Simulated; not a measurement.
**Bi2Se3 (Paraguanajuatite): the effect of functional**

Crystal: Bi2Se3 (Paraguanajuatite).

```
CELL_PARAMETERS angstrom
2.07150 1.19598 9.54533
-2.07150 1.19598 9.54533
0.00000 -2.39196 9.54533
ATOMIC_POSITIONS crystal
Bi 0.59920 0.59920 0.59920
Bi 0.40080 0.40080 0.40080
Se 0.78830 0.78830 0.78830
Se 0.21170 0.21170 0.21170
Se 0.00000 0.00000 0.00000
```

Alike in all runs:

- Program: an electronic-structure code
- Task: band structure
- Potentials or basis: all-electron LAPW, scalar-relativistic
- Basis error allowed: 0.002 eV/atom
- k mesh: 8 × 8 × 8
- Occupations: fermi-dirac, width 0.05 eV
- Spin: no spin polarisation

```tsv
functional	cutoff	gap on the mesh (eV)	pressure (GPa)	largest force (eV/Å)
PBE	207 eV (chosen from the basis error)	0.22	2.6	0.16
LDA	208 eV (chosen from the basis error)	0.10	-1.8	0.12
PBEsol	207 eV (chosen from the basis error)	0.14	-0.3	0.15
RPBE	207 eV (chosen from the basis error)	0.29	4.2	0.16
revPBE	207 eV (chosen from the basis error)	0.27	3.8	0.16
BLYP	208 eV (chosen from the basis error)	?	?	?
r2SCAN	207 eV (chosen from the basis error)	0.49	1.4	0.08
```

Problem. What does the run with functional BLYP give?

Solution. gap on the mesh 0.27 eV; pressure 6.3 GPa; largest force 0.31 eV/Å.

Caveats: spin-orbit coupling is left out, which as a rule narrows the gap of such compounds by several tenths of an eV.

Wall times with 5 atoms in the input: revPBE band structure, 31 s; RPBE band structure, 32 s; BLYP band structure, 32 s; r2SCAN band structure, 37 s; PBEsol band structure, 43 s; PBE band structure, 44 s; LDA band structure, 60 s. They ran on 4 threads of AMD EPYC 7R43 (Zen 3). The times give a sense of scale, and aren't a controlled comparison. The hosts were shared, so the times are rough. The program was a development build.
